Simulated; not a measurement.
# LaTe: the change of pressure and energy less free atoms with volume scale

All results are calculated. Periodic Kohn-Sham DFT of a crystal at fixed atoms, scaled to volume_scale times the given cell; pressure positive in compression, energy less spherical unpolarised free atoms, largest_vzz the field gradient of largest size among the nuclei.

The cell before it is scaled or strained (space group Fm-3m, No. 225):
```
LaTe
1.0
      0.0000     3.2110     3.2110
      3.2110     0.0000     3.2110
      3.2110     3.2110     0.0000
La Te
1 1
Direct
  0.00000 0.00000 0.00000
  0.50000 0.50000 0.50000
```

Settings of every row: method all-electron LAPW; functional PBE; relativity scalar; k mesh 10x10x10; filling fermi-dirac; smearing width 0.08 eV; basis error target 1 meV/atom; nucleus gaussian.

Atom start moment: 0 on all atoms.

Limits: no spin-orbit coupling on heavy atoms.

| row | volume scale | V (Å³/atom) | pressure (GPa) | energy less free atoms (eV/atom) |
| --- | --- | --- | --- | --- |
| 1 | 0.9405 | 31.137 | 6.251 | -5.5311 |
| 2 | 0.98 | 32.445 | 3.176 | -5.5691 |
| 3 | 1 | 33.107 | 1.851 | -5.5795 |
| 4 | 1.02 | 33.769 | 0.662 | -5.5846 |
| 5 | 1.06 | 35.094 | ? | ? |

Question: what pressure and energy less free atoms should row 5 give?

Worked fit of pressure. Take u = (V_r/V)^(2/3) − 1 with V_r = 32.776 Å³ an atom, which is twice the finite (Eulerian) strain; such expansions in the strain, on which the Birch-Murnaghan equation of state is built, carry the rest volume and the bulk modulus. The shown rows have u = 0.03479, 0.00679, -0.00668, -0.0197. Least squares give pressure = 2.4956 + 98.44 × u + 273.13 × u² GPa; a straight line predicts inner rows, each left out in turn, worse (root mean square 0.12 against 0.0016 GPa). The rows lie off it by 0.000, -0.001, 0.001, 0.000. The withheld row has u = -0.04453, so the fit gives 2.4956 + 98.44 × (-0.04453) + 273.13 × (-0.04453)² = -1.346 GPa.

The calculation gave -1.364 GPa. The fit lies 0.018 GPa (1.3 % of the value, 0.24 % of the column's range) above it; its largest miss of a shown row is 0.001 GPa. This row lies beyond the range of the fit.

Worked fit of energy less free atoms. Take u = (V_r/V)^(2/3) − 1 with V_r = 32.776 Å³ an atom, which is twice the finite (Eulerian) strain; such expansions in the strain, on which the Birch-Murnaghan equation of state is built, carry the rest volume and the bulk modulus. The shown rows have u = 0.03479, 0.00679, -0.00668, -0.0197. Least squares give energy less free atoms = −5.57498 + 0.768 × u + 14.184 × u² eV/atom; a straight line predicts inner rows, each left out in turn, worse (root mean square 0.0064 against 4e-05 eV/atom). All shown rows lie on it to the printed digit. The withheld row has u = -0.04453, so the fit gives −5.57498 + 0.768 × (-0.04453) + 14.184 × (-0.04453)² = -5.5811 eV/atom.

The calculation gave -5.5814 eV/atom. The fit lies 0.0003 eV/atom (0.56 % of the column's range) above it; its largest miss of a shown row is 0.0000 eV/atom. This row lies beyond the range of the fit.

Timing: 5 timed runs behind this (inputs of 2 atoms) took 17 to 23 s of wall time each (median 17 s), on one thread (processor not recorded). Launch command: `dft run input.yaml --threads 1 --pin off --max-ram 2048MiB --backend cpu --events-out ev --progress --plain --runs-dir out`. The program was a development build.
